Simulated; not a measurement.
**Structure relaxation of Cu2S**

Method: DFT PBE, scalar-relativistic, plane waves, PAW.

The start is a database structure of Cu2S, space group Fm-3m (No. 225).

Input of the last, converged step (default PAW datasets):

```yaml
crystal:
  lattice:
    - [0.0, 2.776478, 2.776478]
    - [2.776478, 0.0, 2.776478]
    - [2.776478, 2.776478, 0.0]
  atoms:
    - { symbol: Cu, position: [0.75, 0.75, 0.75] }
    - { symbol: Cu, position: [0.25, 0.25, 0.25] }
    - { symbol: S, position: [0.0, 0.0, 0.0] }
basis:
  ecutwfc: 420
kpoints:
  mp_grid: { grid: [14, 14, 14] }
hamiltonian:
  xc: pbe
scf:
  occupations: { method: gaussian, width: 0.1 }
output:
  forces: true
  stress: true
  eigenvalues: true
  write_density: true
  write_potential: true
  elf: true
  volumetric_format: npy
relax:
  adjacent_minimum: "off"
  f_tol: 0.01
  max_steps: 80
  cell: { stress_tol: 0.05 }
```

Launched as:

```bash
dft run input.yaml --threads 1 --pin off --max-ram 2560MiB --backend cpu --events-out ev --progress --plain --runs-dir out
```

It took 33 s on 1 thread of Arm Neoverse V1 (shared host), peak memory 0.4 GiB.

End of the output:

```
SCF converged after 8 iterations
Free energy (F): -14152.536163 eV
Harris-Foulkes:  -14152.536163 eV  (|F-HF|=1.82e-12)
Internal energy: -14152.535692 eV  (E = F + TS)
E sigma→0 (E₀):  -14152.535927 eV
Entropy (-TS):   -0.000471 eV (-0.157 meV/atom)
Fermi energy:    12.806483 eV
--- Per-component energies (eV) ---
  E_band       = -839.966430
  E_kinetic    = 708.663994
  E_local      = -9875.964947  (includes V_loc(G=0)·N_el)
  E_nonlocal   = 828.894039
  E_hartree    = 4377.983771
  E_xc         = -274.065209
  E_vxc        = -315.839456  (∫ρ·V_xc dr)
  E_paw        = -3944.006670  (= ΣΔE_a)
  E_vpaw       = -941.688319  (= ΣTr[D̂ρ^β])
  E_aug_tail   = 0.000565  (compensation charges beyond the density's cutoff)
  E_ewald      = -5974.041235
  E_smearing   = -0.000471  (= −TS)
  E_closure    = 0.000000  (closes the sum)
  Σ components = -14152.536163   (vs F -14152.536163, Δ=0.00e0)
--- Forces (eV/Å), atoms counted from 1 ---
  atom   1  Cu     0.00000000     0.00000000     0.00000000
  atom   2  Cu     0.00000000     0.00000000     0.00000000
  atom   3  S      0.00000000     0.00000000     0.00000000
  max |Σ_I F_I| component: 4.63e-18 eV/Å
--- Stress (GPa, compression-positive) ---
        0.011503       0.000000       0.000000
        0.000000       0.011503       0.000000
        0.000000       0.000000       0.011503
  P = ⅓ Tr σ = 0.0115 GPa (0.115 kbar)
--- Relaxed structure (3 steps of the walk, 3 accepted, 1 SCFs on fresh bases) ---
  F+E_penalty+E_count = -14152.53616316 eV   max|allowed force component| = 1.129e-16 eV/Å   (the final SCF, on the basis selected at the relaxed cell)
  cell:  # Å, volume = 43.3734 Å³
    - [0.000000, 2.788674, 2.788674]
    - [2.788674, 0.000000, 2.788674]
    - [2.788674, 2.788674, 0.000000]
  atoms:
    - { symbol: Cu, position: [0.750000, 0.750000, 0.750000] }
    - { symbol: Cu, position: [0.250000, 0.250000, 0.250000] }
    - { symbol: S, position: [0.000000, 0.000000, 0.000000] }
```

Absolute energies hang on the potentials; compare differences alone.

The result has space group Fm-3m (No. 225). Around Cu lie 4 S at 2.42 Å and 6 Cu at 2.79 Å; S has 8 Cu at 2.42 Å.

Against the elements it lies at -0.04 eV/atom. Energies over the elements count from the elements' standard structures at the same level, with no empirical corrections.

For metals, differences of a few meV/atom aren't resolved.

A structure relaxed within its symmetry needn't be a true minimum.